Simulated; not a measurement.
# YbNi2 under changes of volume

One of the cells (14.907 Å³/atom); the others are scaled copies at fixed shape and fractional positions:

```xyz
6
Lattice="0.0000 3.5495 3.5495 3.5495 0.0000 3.5495 3.5495 3.5495 0.0000" Properties=species:S:1:pos:R:3 pbc="T T T"
Yb    5.3243    5.3243    5.3243
Yb    3.5495    3.5495    3.5495
Ni    2.6621    0.8874    2.6621
Ni    2.6621    2.6621    0.8874
Ni    0.8874    2.6621    2.6621
Ni    0.8874    0.8874    0.8874
```

| Property | Result |
| --- | --- |
| Program | unnamed code |
| Functional | revPBE |
| Dispersion | D4 |
| Potentials or basis | built-in PAW |
| Cutoff | 420 eV (not typed: the program's choice for these potentials) |
| k mesh | 7 × 7 × 7 |
| Occupations | fermi-dirac, width 0.05 eV |
| Spin | collinear spin, ferromagnetic start |
| Starting moments | [1.0, 1.0, 1.0, 1.0, 1.0, 1.0] μB |

| volume (Å³/atom) | energy over the lowest point (meV/atom) | pressure (GPa) | moment (μB per cell) |
| --- | --- | --- | --- |
| 14.012 | ? | ? | ? |
| 14.310 | 4.21 | 3.7 | 0.00 |
| 14.609 | 0.00 | 1.1 | 0.00 |
| 14.907 | 0.30 | -1.2 | 0.20 |
| 15.205 | 4.57 | -3.2 | 0.35 |
| 15.503 | 12.39 | -5.0 | 0.47 |
| 15.801 | 23.36 | -6.6 | 0.56 |

**Question.** What does the run at 14.012 Å³/atom give?

**Answer.** Energy over the lowest point 13.48 meV/atom; pressure 6.6 GPa; moment 0.00 μB per cell.

Worked out: A Birch-Murnaghan fit of order 3 (a polynomial in V^(-2/3)) to the other rows has its minimum at 14.74 Å³/atom with B0 = V·E''(V) = 113 GPa and B' = 4.8. It gives 13.45 meV/atom at 14.012 Å³/atom, against the run's 13.48, and -dE/dV = 6.4 GPa, against 6.6. A parabola through the other rows of the moment, of slope 0.362 μB per Å³/atom there, extrapolates to -0.15 μB, against the run's 0.00.

Energies are extrapolated to zero smearing.

Caveats: without U or exact exchange the f levels are misplaced, which can close gaps and shift moments and volumes; pairwise dispersion overbinds metals, which lowers pressure and volume; the PAW data sets come from PBE, with cores solved anew for the run's functional, which leaves a small shift of forces and pressure; the starting moments weren't kept.

Timing: 7 timed runs behind this (revPBE+D4 single point; inputs of 6 atoms) took 13 to 19 s of wall time each (median 16 s), on 2 threads of Intel Xeon 6975P-C (Granite Rapids). Launch command: `dft run input.yaml --threads 2 --pin off --max-ram 5120MiB --backend cpu --events-out ev --progress --plain --runs-dir out`. The hosts were shared, so the times are rough. The program was a development build.
